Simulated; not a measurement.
Si: from supercell energies to defect levels (In on the Si site)

Method: DFT PBE, scalar-relativistic, plane waves, PAW. Settings: 420 eV cutoff, 2×2×2 k-mesh, Gaussian smearing of 0.01 eV, collinear spin in charge 0 alone.

Host crystal, relaxed:

```cif
data_structure
_symmetry_space_group_name_H-M 'P 1'
_symmetry_Int_Tables_number 1
_cell_length_a 3.8679
_cell_length_b 3.8679
_cell_length_c 3.8679
_cell_angle_alpha 60.000
_cell_angle_beta 60.000
_cell_angle_gamma 60.000
_cell_volume 40.92
loop_
_atom_site_label
_atom_site_type_symbol
_atom_site_fract_x
_atom_site_fract_y
_atom_site_fract_z
_atom_site_occupancy
Si1 Si 0.75000 0.75000 0.75000 1
Si2 Si 0.50000 0.50000 0.50000 1
```

The In on the Si site was set at (0.750, 0.750, 0.750) of the host cell, in a supercell of 54 sites (1105 Å³), relaxed at fixed cell in each charge q, from a start with the atoms near it displaced at random. The host's Kohn–Sham gap is 0.61 eV and its static dielectric constant 13.0 (mean). For each charge: the supercell's free energy over the neutral one with q electrons exchanged at the valence band top, F(q) − F(0) + qE_v; the image-charge term; and the term that aligns the potential far from the defect with the host's.

```
 q F(q) − F(0) + qE_v (eV) image charge (eV) alignment (eV)
 0                    0.000              0.000           0.000
-1                    0.332              0.155          -0.138
```

Q: Add the terms and find the levels between neighbouring charges, ε(q/q′) = [A(q′) − A(q)]/(q − q′), with and without the two corrections.

A: A(q): 0.000 eV for 0, 0.349 eV for -1.
```tsv
level	corrected (eV over E_v)	uncorrected (eV)
(0/-1)	0.35	0.33
```

As a check, a point charge in a simple cubic cell of this volume has q²αe²/(2εL) = 0.152 q² eV (e² = 14.40 eV Å, α = 2.837, L = 10.34 Å); the shape of the real cell can change it somewhat. The term grows as q², so it pushes donor levels down and acceptor levels up. The program doubts the alignment for q = -1, so levels beside it are uncertain by about that term.

Q: Which of these charges is lowest with the Fermi level at the valence band top, at mid-gap and at the conduction band bottom?

A: The line A(q) + qE_F that lies lowest gives the charge: 0 at E_F = 0.00 eV, 0 at E_F = 0.30 eV, -1 at E_F = 0.61 eV. In charge 0 the cell has partly filled levels, from a carrier spread over the host's bands, a defect level that the small cell broadens into a band, or a degenerate defect level, so the levels beside it are doubtful. Charges beyond those computed could lie lower near the band edges.

Q: The neutral defect forms at 1.54 eV with atoms taken from and returned to the elements. What are the formation energies at those three Fermi levels, and what share of sites would hold the defect at 1200 K with E_F at mid-gap, if the host still stood at that temperature?

A: E_f = E_f(0) + A(q) + qE_F = 1.54, 1.54, 1.28 eV. In the dilute limit the share is exp(−E_f/k_BT) = exp(−1.543/0.1034) = 3.3×10⁻⁷, leaving out degeneracy and vibrational entropy. Both elements stand at their elemental potentials, a limit that the host or competing compounds often put out of reach. The small cell and the narrow Kohn–Sham gap leave errors of tenths of an eV or more, which change the share by orders of magnitude.

Cost: 3 runs of about 88 core-minutes in all, on Intel Xeon Platinum 8375C (Ice Lake) (shared hosts).